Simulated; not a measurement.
SnS2 (Berndtite-2T):

```
Sn S
1.0
     3.63900    0.00000    0.00000
    -1.81950    3.15147    0.00000
     0.00000    0.00000    5.86800
Sn S
1 2
Cartesian
  0.0000 0.0000 0.0000
  1.8195 1.0505 4.4010
  0.0000 2.1010 1.4670
```

Base run:

- Program: an electronic-structure code
- Functional: PBE0
- Potentials or basis: built-in PAW
- Cutoff: 420 eV (not typed: the program's choice for these potentials)
- k mesh: 5 × 5 × 3
- Occupations: fermi-dirac, width 0.05 eV
- Spin: no spin polarisation

Its results: band gap on the k mesh 3.07 eV, indirect (least direct gap 3.59 eV); pressure 0.9 GPa; largest force 0.277 eV/Å.

**Question.** The run is repeated on the same cell with these changes: functional from PBE0 to PBE; k mesh from 5 × 5 × 3 to 4 × 4 × 2. What comes out?

**Answer.** Band gap on the k mesh 1.50 eV, indirect (least direct gap 1.97 eV); pressure 4.6 GPa; largest force 0.220 eV/Å.

Several settings changed at once, so the effect can't be laid on one alone.

Caveats: some runs use coarse meshes; spin-orbit coupling is left out, which moves the levels of the heavy elements; this functional lacks dispersion, which binds the layers, so the pressure and a relaxed spacing across them are unreliable; the PAW data sets come from PBE, with cores solved anew for the run's functional, which leaves a small shift of forces and pressure (some runs); the thresholds are loose for stress (some runs).

A k mesh can miss the band edges.

Wall time of the runs with 3 atoms in the input: PBE single point, 0.48 s on 2 threads of Intel Xeon 6975P-C (Granite Rapids); PBE0 band structure, 3.2 min on 2 threads of Arm Neoverse V1. Launch command of the longer: `dft run input.yaml --threads 2 --pin off --max-ram 5632MiB --backend cpu --events-out ev --progress --plain --runs-dir out`. This isn't a like-for-like benchmark. The hosts were shared with other jobs. The program was a development build.
